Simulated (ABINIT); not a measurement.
# TiPd (Pm-3m) in ABINIT: notebook

One crystal, TiPd, is run at these levels: RPBE, PBE+D2, LDA; tasks: equation of state, band structure.

Program: ABINIT 10.8.3 (patched build). These are calculated values, not measurements. Logs are shortened: lines on timing, memory, paths and dates and some standing lists are left out, and cuts for length are marked. The log counts tension as positive stress, the text compression.

## Step 1: Starting point

Symmetry: Pm-3m, No. 221, cubic system. The conventional cell has a = 3.180 Å, b = 3.180 Å, c = 3.180 Å, α = 90.00°, β = 90.00°, γ = 90.00°. Pd (site symmetry m-3m) is surrounded by 8 Ti at 2.75 Å. Ti (site symmetry m-3m) has 8 Pd at 2.75 Å as nearest neighbours.

## Step 2: Equation of state, RPBE

The input, run.abi:

```
ndtset 7
getwfk -1
scalecart1 3*0.9795861087
scalecart2 3*0.9864848297
scalecart3 3*0.9932883884
scalecart4 3*1.0000000000
scalecart5 3*1.0066227096
scalecart6 3*1.0131594038
scalecart7 3*1.0196128224

pp_dirpath "./"
pseudos "Pd.GGA_PBE-JTH.xml, Ti.GGA_PBE-JTH.xml"

acell 3.18 3.18 3.18 Angstrom
rprim
     1.0000000000     0.0000000000     0.0000000000
     0.0000000000     1.0000000000     0.0000000000
     0.0000000000     0.0000000000     1.0000000000
ntypat 2
znucl 46 22
natom 2
typat 1 2
xred
     0.0000000000     0.0000000000     0.0000000000
     0.5000000000     0.5000000000     0.5000000000

ecut 23.0
pawecutdg 45.0

kptopt 1
ngkpt 8 8 8
nshiftk 1
shiftk 0.0 0.0 0.0

ixc 15

nband 19
occopt 3
tsmear 0.05 eV

nstep 100
tolvrs 1.0e-9

iomode 3
prtwf 1
prtden 0
prteig 0
prtebands 0
```

Potentials or basis: JTH PAW PBE v2.0.

Started as:

```sh
$ abinit run.abi > log 2>&1
```

run.abo:

```text
.Version 10.8.3 of ABINIT
 DATASET    1 : space group Pm -3 m (#221); Bravais cP (primitive cubic)
================================================================================
 Values of the parameters that define the memory need for DATASET  1.
     intxc =       0    ionmov =       0      iscf =      17    lmnmax =      18
     lnmax =       6     mgfft =      27  mpssoang =       3    mqgrid =    3001
     natom =       2  nloc_mem =       2    nspden =       1   nspinor =       1
    nsppol =       1      nsym =      48    n1xccc =       1    ntypat =       2
    occopt =       3   xclevel =       2
       mpw =        1090          nfft =       19683          nkpt =          35
 PAW method is used; the additional fine FFT grid is defined by:
   mgfftf=        36    nfftf =     46656
================================================================================
================================================================================
[... 71 lines left out ...]
 DATASET    7 : space group Pm -3 m (#221); Bravais cP (primitive cubic)
================================================================================
 Values of the parameters that define the memory need for DATASET  7.
     intxc =       0    ionmov =       0      iscf =      17    lmnmax =      18
     lnmax =       6     mgfft =      30  mpssoang =       3    mqgrid =    3001
     natom =       2  nloc_mem =       2    nspden =       1   nspinor =       1
    nsppol =       1      nsym =      48    n1xccc =       1    ntypat =       2
    occopt =       3   xclevel =       2
       mpw =        1231          nfft =       27000          nkpt =          35
 PAW method is used; the additional fine FFT grid is defined by:
   mgfftf=        40    nfftf =     64000
================================================================================
================================================================================

--------------------------------------------------------------------------------
------------- Echo of variables that govern the present computation ------------
--------------------------------------------------------------------------------
 -outvars: echo values of preprocessed input variables --------
            acell      6.0093290804E+00  6.0093290804E+00  6.0093290804E+00 Bohr
              amu      1.06420000E+02  4.78800000E+01
             ecut      2.30000000E+01 Hartree
           getwfk          -1
              ixc          15
           jdtset        1    2    3    4    5    6    7
         kptrlatt        8    0    0      0    8    0      0    0    8
          kptrlen1     4.70932423E+01
          kptrlen2     4.74248958E+01
          kptrlen3     4.77519744E+01
          kptrlen4     4.80746326E+01
          kptrlen5     4.83930170E+01
          kptrlen6     4.87072661E+01
          kptrlen7     4.90175119E+01
            natom           2
            nband          19
           ndtset           7
            ngfft1         27      27      27
            ngfft2         27      27      27
            ngfft3         27      27      27
            ngfft4         27      27      27
            ngfft5         30      30      30
            ngfft6         30      30      30
            ngfft7         30      30      30
          ngfftdg1         36      36      36
          ngfftdg2         36      36      36
          ngfftdg3         40      40      40
          ngfftdg4         40      40      40
          ngfftdg5         40      40      40
          ngfftdg6         40      40      40
          ngfftdg7         40      40      40
             nkpt          35
            nstep         100
             nsym          48
           ntypat           2
           occopt           3
        pawecutdg      4.50000000E+01 Hartree
         pawxcdev           0
           prtden           0
        prtebands           0
           prteig           0
            rprim1     9.7958610870E-01  0.0000000000E+00  0.0000000000E+00
                       0.0000000000E+00  9.7958610870E-01  0.0000000000E+00
                       0.0000000000E+00  0.0000000000E+00  9.7958610870E-01
            rprim2     9.8648482970E-01  0.0000000000E+00  0.0000000000E+00
                       0.0000000000E+00  9.8648482970E-01  0.0000000000E+00
                       0.0000000000E+00  0.0000000000E+00  9.8648482970E-01
            rprim3     9.9328838840E-01  0.0000000000E+00  0.0000000000E+00
                       0.0000000000E+00  9.9328838840E-01  0.0000000000E+00
                       0.0000000000E+00  0.0000000000E+00  9.9328838840E-01
            rprim4     1.0000000000E+00  0.0000000000E+00  0.0000000000E+00
                       0.0000000000E+00  1.0000000000E+00  0.0000000000E+00
                       0.0000000000E+00  0.0000000000E+00  1.0000000000E+00
            rprim5     1.0066227096E+00  0.0000000000E+00  0.0000000000E+00
                       0.0000000000E+00  1.0066227096E+00  0.0000000000E+00
                       0.0000000000E+00  0.0000000000E+00  1.0066227096E+00
            rprim6     1.0131594038E+00  0.0000000000E+00  0.0000000000E+00
                       0.0000000000E+00  1.0131594038E+00  0.0000000000E+00
                       0.0000000000E+00  0.0000000000E+00  1.0131594038E+00
            rprim7     1.0196128224E+00  0.0000000000E+00  0.0000000000E+00
                       0.0000000000E+00  1.0196128224E+00  0.0000000000E+00
                       0.0000000000E+00  0.0000000000E+00  1.0196128224E+00
          spgroup         221
           tolvrs      1.00000000E-09
           tsmear      1.83746611E-03 Hartree
            typat      1  2
           useylm           1
           xangst1     0.0000000000E+00  0.0000000000E+00  0.0000000000E+00
                       1.5575419128E+00  1.5575419128E+00  1.5575419128E+00
           xangst2     0.0000000000E+00  0.0000000000E+00  0.0000000000E+00
                       1.5685108792E+00  1.5685108792E+00  1.5685108792E+00
           xangst3     0.0000000000E+00  0.0000000000E+00  0.0000000000E+00
                       1.5793285376E+00  1.5793285376E+00  1.5793285376E+00
           xangst4     0.0000000000E+00  0.0000000000E+00  0.0000000000E+00
                       1.5900000000E+00  1.5900000000E+00  1.5900000000E+00
           xangst5     0.0000000000E+00  0.0000000000E+00  0.0000000000E+00
                       1.6005301083E+00  1.6005301083E+00  1.6005301083E+00
           xangst6     0.0000000000E+00  0.0000000000E+00  0.0000000000E+00
                       1.6109234520E+00  1.6109234520E+00  1.6109234520E+00
           xangst7     0.0000000000E+00  0.0000000000E+00  0.0000000000E+00
                       1.6211843876E+00  1.6211843876E+00  1.6211843876E+00
            xcart1     0.0000000000E+00  0.0000000000E+00  0.0000000000E+00
                       2.9433276449E+00  2.9433276449E+00  2.9433276449E+00
            xcart2     0.0000000000E+00  0.0000000000E+00  0.0000000000E+00
                       2.9640559872E+00  2.9640559872E+00  2.9640559872E+00
            xcart3     0.0000000000E+00  0.0000000000E+00  0.0000000000E+00
                       2.9844983988E+00  2.9844983988E+00  2.9844983988E+00
            xcart4     0.0000000000E+00  0.0000000000E+00  0.0000000000E+00
                       3.0046645402E+00  3.0046645402E+00  3.0046645402E+00
            xcart5     0.0000000000E+00  0.0000000000E+00  0.0000000000E+00
                       3.0245635609E+00  3.0245635609E+00  3.0245635609E+00
            xcart6     0.0000000000E+00  0.0000000000E+00  0.0000000000E+00
                       3.0442041342E+00  3.0442041342E+00  3.0442041342E+00
            xcart7     0.0000000000E+00  0.0000000000E+00  0.0000000000E+00
                       3.0635944922E+00  3.0635944922E+00  3.0635944922E+00
             xred      0.0000000000E+00  0.0000000000E+00  0.0000000000E+00
                       5.0000000000E-01  5.0000000000E-01  5.0000000000E-01
            znucl       46.00000   22.00000

================================================================================

 chkinp: Checking input parameters for consistency, jdtset=   1.

 chkinp: Checking input parameters for consistency, jdtset=   2.

 chkinp: Checking input parameters for consistency, jdtset=   3.

 chkinp: Checking input parameters for consistency, jdtset=   4.
[... 31 lines left out ...]
 getcut: wavevector=  0.0000  0.0000  0.0000  ngfft=  27  27  27
         ecut(hartree)=     23.000   => boxcut(ratio)=   2.04586

 Fine grid specifications (used for densities):

 getcut: wavevector=  0.0000  0.0000  0.0000  ngfft=  36  36  36
         ecut(hartree)=     45.000   => boxcut(ratio)=   2.02517

--- Pseudopotential description ------------------------------------------------
- pspini: atom type   1  psp file is ./Pd.GGA_PBE-JTH.xml
 Pseudopotential format is: paw10
 basis_size (lnmax)=  6 (lmn_size= 18), orbitals=   0   0   1   1   2   2
 Spheres core radius: rc_sph= 2.51164926
 Shapefunction is SIN type: shapef(r)=[sin(pi*r/rshp)/(pi*r/rshp)]**2
 Radius for shape functions =  2.51164926
 Compensation charge density is not taken into account in XC energy/potential

- pspini: atom type   2  psp file is ./Ti.GGA_PBE-JTH.xml
 Pseudopotential format is: paw10
 basis_size (lnmax)=  6 (lmn_size= 18), orbitals=   0   0   1   1   2   2
 Spheres core radius: rc_sph= 2.30802695
 Shapefunction is BESSEL type: shapef(r,l)=aa(1,l)*jl(q(1,l)*r)+aa(2,l)*jl(q(2,l)*r)
 Radius for shape functions =  2.01037111
 Compensation charge density is not taken into account in XC energy/potential

   2.13095397E+03                                ecore*ucvol(ha*bohr**3)
--------------------------------------------------------------------------------

================================================================================

--- !BeginCycle
iteration_state: {dtset: 1, }
solver: {iscf: 17, nstep: 100, nline: 4, wfoptalg: 10, }
tolerances: {tolvrs: 1.00E-09, }
...

     iter   Etot(hartree)      deltaE(h)  residm     nres2
 ETOT  1  -179.07895471953    -1.791E+02 5.895E+01 1.385E+02
 ETOT  2  -188.71705598602    -9.638E+00 8.868E-01 2.020E+02
 ETOT  3  -187.63812526951     1.079E+00 3.194E-01 6.593E+01
 ETOT  4  -187.39614235291     2.420E-01 2.371E-01 1.754E+01
 ETOT  5  -187.38752409043     8.618E-03 2.903E-01 1.146E+01
 ETOT  6  -187.34879473653     3.873E-02 3.190E-02 1.009E-01
 ETOT  7  -187.35201944251    -3.225E-03 3.875E-03 6.722E-01
 ETOT  8  -187.35121212427     8.073E-04 3.311E-03 1.472E-01
 ETOT  9  -187.35151104326    -2.989E-04 9.730E-04 1.808E-01
 ETOT 10  -187.35178629144    -2.752E-04 2.152E-03 1.416E-01
[... 1397 lines left out ...]
 Cartesian components of stress tensor (hartree/bohr^3)
  sigma(1 1)=  1.54259780E-04  sigma(3 2)=  0.00000000E+00
  sigma(2 2)=  1.54259780E-04  sigma(3 1)=  0.00000000E+00
  sigma(3 3)=  1.54259780E-04  sigma(2 1)=  0.00000000E+00

-Cartesian components of stress tensor (GPa)         [Pressure= -4.5385E+00 GPa]
- sigma(1 1)=  4.53847942E+00  sigma(3 2)=  0.00000000E+00
- sigma(2 2)=  4.53847942E+00  sigma(3 1)=  0.00000000E+00
- sigma(3 3)=  4.53847942E+00  sigma(2 1)=  0.00000000E+00

== END DATASET(S) ==============================================================
================================================================================

 -outvars: echo values of variables after computation  --------
            acell      6.0093290804E+00  6.0093290804E+00  6.0093290804E+00 Bohr
           etotal1    -1.8735152030E+02
           etotal2    -1.8735334616E+02
           etotal3    -1.8735459053E+02
           etotal4    -1.8735534472E+02
           etotal5    -1.8735564095E+02
           etotal6    -1.8735552250E+02
           etotal7    -1.8735502900E+02
            fcart1    -0.0000000000E+00 -0.0000000000E+00 -0.0000000000E+00
                      -0.0000000000E+00 -0.0000000000E+00 -0.0000000000E+00
            fcart2    -0.0000000000E+00 -0.0000000000E+00 -0.0000000000E+00
                      -0.0000000000E+00 -0.0000000000E+00 -0.0000000000E+00
            fcart3    -0.0000000000E+00 -0.0000000000E+00 -0.0000000000E+00
                      -0.0000000000E+00 -0.0000000000E+00 -0.0000000000E+00
            fcart4    -0.0000000000E+00 -0.0000000000E+00 -0.0000000000E+00
                      -0.0000000000E+00 -0.0000000000E+00 -0.0000000000E+00
            fcart5    -0.0000000000E+00 -0.0000000000E+00 -0.0000000000E+00
                      -0.0000000000E+00 -0.0000000000E+00 -0.0000000000E+00
            fcart6    -0.0000000000E+00 -0.0000000000E+00 -0.0000000000E+00
                      -0.0000000000E+00 -0.0000000000E+00 -0.0000000000E+00
            fcart7    -0.0000000000E+00 -0.0000000000E+00 -0.0000000000E+00
                      -0.0000000000E+00 -0.0000000000E+00 -0.0000000000E+00
            rprim1     9.7958610870E-01  0.0000000000E+00  0.0000000000E+00
[... 30 lines left out ...]
           strten6     7.2197156436E-05  7.2197156436E-05  7.2197156436E-05
                       0.0000000000E+00  0.0000000000E+00  0.0000000000E+00
           strten7     1.5425978024E-04  1.5425978024E-04  1.5425978024E-04
                       0.0000000000E+00  0.0000000000E+00  0.0000000000E+00
           xangst1     0.0000000000E+00  0.0000000000E+00  0.0000000000E+00
                       1.5575419128E+00  1.5575419128E+00  1.5575419128E+00
           xangst2     0.0000000000E+00  0.0000000000E+00  0.0000000000E+00
                       1.5685108792E+00  1.5685108792E+00  1.5685108792E+00
           xangst3     0.0000000000E+00  0.0000000000E+00  0.0000000000E+00
                       1.5793285376E+00  1.5793285376E+00  1.5793285376E+00
           xangst4     0.0000000000E+00  0.0000000000E+00  0.0000000000E+00
                       1.5900000000E+00  1.5900000000E+00  1.5900000000E+00
           xangst5     0.0000000000E+00  0.0000000000E+00  0.0000000000E+00
                       1.6005301083E+00  1.6005301083E+00  1.6005301083E+00
           xangst6     0.0000000000E+00  0.0000000000E+00  0.0000000000E+00
                       1.6109234520E+00  1.6109234520E+00  1.6109234520E+00
           xangst7     0.0000000000E+00  0.0000000000E+00  0.0000000000E+00
                       1.6211843876E+00  1.6211843876E+00  1.6211843876E+00
             xred      0.0000000000E+00  0.0000000000E+00  0.0000000000E+00
                       5.0000000000E-01  5.0000000000E-01  5.0000000000E-01
 Calculation completed.
```

It took 10 min on 1 thread of Arm Neoverse N1, shared host; peak memory 0.16 GiB.

What came out:

- Equilibrium volume: 16.46 Å³/atom
- Bulk modulus: 140 GPa
- Pressure derivative of the bulk modulus: 4.2 (rough: it moves with the points fitted)

Energy against volume, from the lowest point:
| volume (Å³/atom) | energy (meV/atom) |
| --- | --- |
| 15.114 | 56.06 |
| 15.436 | 31.22 |
| 15.757 | 14.29 |
| 16.079 | 4.03 |
| 16.400 | 0.00 |
| 16.722 | 1.61 |
| 17.043 | 8.33 |

Caveat: pressures at fixed basis lie under the slope of the energies; the PAW data sets were made with another functional, which shifts forces and pressure a little. RPBE and its kin give volumes clearly too large for solids.

## Step 3: Band structure, RPBE

The input, run.abi:

```
# Datasets: ground state, then fixed potential
ndtset 2

# Pseudopotentials
pp_dirpath "./"
pseudos "Pd.GGA_PBE-JTH.xml, Ti.GGA_PBE-JTH.xml"

# Structure
acell 3.18 3.18 3.18 Angstrom
rprim
     1.0000000000     0.0000000000     0.0000000000
     0.0000000000     1.0000000000     0.0000000000
     0.0000000000     0.0000000000     1.0000000000
ntypat 2
znucl 46 22
natom 2
typat 1 2
xred
     0.0000000000     0.0000000000     0.0000000000
     0.5000000000     0.5000000000     0.5000000000

# Plane-wave basis
ecut 625.861884 eV
pawecutdg 45.0

# Exchange and correlation
ixc 15

# Bands and occupations
occopt 3
tsmear 0.05 eV

# SCF cycle
nstep 100

# Output
iomode 3
prtwf 0
prteig 0
prtebands 0
enunit 1
prtden1 1

# Dataset 1
kptopt1 1
ngkpt1 8 8 8
nshiftk1 1
shiftk1 0.0 0.0 0.0
nband1 19
tolvrs1 1.0e-9

# Dataset 2: bands along G-X-M-G-R-X
iscf2 -2
getden2 1
nband2 23
nbdbuf2 2
tolwfr2 1.0e-12
kptopt2 -5
ndivsm2 6
prteig2 1
prtvol2 -3
kptbounds2
     0.0000000000     0.0000000000     0.0000000000
     0.0000000000     0.5000000000     0.0000000000
     0.5000000000     0.5000000000     0.0000000000
     0.0000000000     0.0000000000     0.0000000000
     0.5000000000     0.5000000000     0.5000000000
     0.0000000000     0.5000000000     0.0000000000
```

Potentials or basis: JTH PAW PBE v2.0.

Started as:

```sh
$ abinit run.abi > log 2>&1
```

It took 2.3 min on 1 thread of Arm Neoverse N1, shared host; peak memory 0.13 GiB.

The run converged. Its results:

```
Free energy                                           : -5098.1987 eV
Pressure                                              : 3.5 GPa
Band gap on the k mesh                                : none (metal or under the smearing width)
Valence electrons inside the program's atomic spheres : Pd 16.99; Ti 10.07
```

Levels at the corners of the path, in eV from the Fermi level:
| point | band 12 | band 13 | band 14 | band 15 | band 16 | band 17 | band 18 | band 19 |
| --- | --- | --- | --- | --- | --- | --- | --- | --- |
| Γ | -2.99 | -2.99 | -2.99 | 0.47 | 0.47 | 2.12 | 2.12 | 2.12 |
| X | -3.30 | -3.30 | -2.61 | -0.82 | -0.54 | 0.39 | 0.39 | 1.53 |
| M | -3.92 | -1.92 | -0.70 | 0.53 | 0.53 | 0.89 | 2.15 | 2.15 |
| Γ | -2.99 | -2.99 | -2.99 | 0.47 | 0.47 | 2.12 | 2.12 | 2.12 |
| R | -1.88 | -1.88 | -1.63 | -1.63 | -1.63 | 2.34 | 2.34 | 6.82 |
| X | -3.30 | -3.30 | -2.61 | -0.82 | -0.54 | 0.39 | 0.39 | 1.53 |

Caveat: the PAW data sets were made with another functional, which shifts forces and pressure a little.

(Continued in part 2 of 2.)
